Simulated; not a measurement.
## HgF2 under strains and displacements

These are results of DFT PBE, scalar-relativistic, plane waves, PAW, not measurements.

Plane waves to 420 eV, a k mesh through Γ of 8×8×8 on the computed 3-atom cell and Gaussian smearing (0.02 eV); no spin polarisation.

Reference cell:

```
Hg F
1.0
     0.00000    2.77000    2.77000
     2.77000    0.00000    2.77000
     2.77000    2.77000    0.00000
Hg F
1 2
Direct
  0.00000 0.00000 0.00000
  0.25000 0.25000 0.25000
  0.75000 0.75000 0.75000
```

Each variant moves atoms of this cell by the vectors given, if any (Å), and then applies a symmetric strain (tensor components, Cartesian axes). The reference cell isn't relaxed at this level. Energies are per atom at zero smearing, counted from the lowest variant. Pressure is positive in compression.

1. strain (xx yy zz yz xz xy, %) -0.67 -0.67 -0.67 0.00 0.00 0.00
2. strain (xx yy zz yz xz xy, %) 3.36 0.36 0.36 0.00 0.00 0.00
3. strain (xx yy zz yz xz xy, %) -6.80 -0.80 -0.80 0.00 0.00 0.00; moves: Hg1 (-0.042, 0.000, 0.000); F2 (0.021, 0.000, 0.000); F3 (0.021, 0.000, 0.000)
4. strain (xx yy zz yz xz xy, %) 4.11 0.66 1.56 -0.12 -0.28 1.30; moves: Hg1 (0.077, 0.015, 0.029); F2 (-0.091, -0.072, -0.067); F3 (0.014, 0.057, 0.038)
5. strain (xx yy zz yz xz xy, %) 1.50 1.50 1.50 0.00 0.00 0.00
6. strain (xx yy zz yz xz xy, %) 3.18 3.18 3.18 0.00 0.00 0.00
7. strain (xx yy zz yz xz xy, %) 4.32 4.32 4.32 4.00 4.00 -4.00; moves: Hg1 (0.038, 0.038, -0.038); F2 (-0.120, -0.120, 0.120); F3 (0.082, 0.082, -0.082)
8. no strain; moves: Hg1 (-0.023, 0.209, 0.311)
9. strain (xx yy zz yz xz xy, %) 4.61 4.61 4.61 0.00 0.00 0.00

Question: Order the variants by energy, lowest first.

Answer: 5 (0.0 meV/atom), 2 (2.3 meV/atom), 6 (5.0 meV/atom), 9 (22.7 meV/atom), 1 (24.6 meV/atom), 4 (26.2 meV/atom), 7 (50.9 meV/atom), 3 (105.1 meV/atom), 8 (142.9 meV/atom).

Question: Order them by pressure, highest first.

Answer: 3 (17.51 GPa), 8 (12.76 GPa), 1 (7.92 GPa), 2 (1.37 GPa), 5 (0.98 GPa), 4 (0.69 GPa), 6 (-2.96 GPa), 7 (-4.98 GPa), 9 (-5.56 GPa).

Spin–orbit coupling is left out, which can shift energies with elements as heavy as these.

Run times: 9 timed runs behind this (PBE single point; inputs of 3 atoms) took 2.9 to 33 s of wall time each (median 4.5 s), on one thread (processor not recorded). Launch command: `dft run input.yaml --threads 1 --pin off --max-ram 1331MiB --backend cpu --events-out ev --progress --plain --runs-dir out`. The program was a development build.
